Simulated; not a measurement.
Input and command of a calculation (plane waves; scalar-relativistic PAW potentials unless the input names others):

```yaml
crystal:
  lattice:
    - [-4.4380881407, 0.0, 0.0]
    - [-2.2190440703, -3.8434970741, 0.0]
    - [-3.3283442011, -1.9216204205, 13.8358172674]
  atoms:
    - { symbol: Bi, position: [0.056127247, 0.056127247, 0.7897314881] }
    - { symbol: Bi, position: [-0.134584107, -0.134584107, 0.5044685119] }
    - { symbol: Bi, position: [0.0741231449, 0.0741231449, 0.0870261786] }
    - { symbol: Bi, position: [0.6807199951, 0.6807199951, 0.2071738214] }
    - { symbol: Te, position: [-0.53922843, -0.53922843, 0.6471] }
    - { symbol: Te, position: [-0.3388368731, -0.3388368731, 0.9130012797] }
    - { symbol: Te, position: [0.2603800131, 0.2603800131, 0.3811987203] }
basis:
  ecutwfc: 420
kpoints:
  mp_grid: { grid: [9, 9, 3] }
hamiltonian:
  xc: pbesol
scf:
  max_iter: 75
output:
  forces: true
  eigenvalues: true
  stress: true
```

```bash
dft run input.yaml --threads 2 --pin off --max-ram 5120MiB --backend cpu --events-out ev --progress --plain --runs-dir out
```

Problem. What is wrong with this input?

Solution. The program refuses it, because of no occupation method (scf.occupations: {"method": "gaussian", "width": 0.03} → not typed). With the sound run's settings it is accepted.

Abridged log:
```
Error: YAML parse error: `scf.occupations.method` is required: fixed only where the cell keeps a band gap throughout the run, explicit beside scf.occupations.values (under evaluate: without them), else a smearing such as fermi_dirac (scf.occupations.width is optional; its entry in the input reference gives the default)
```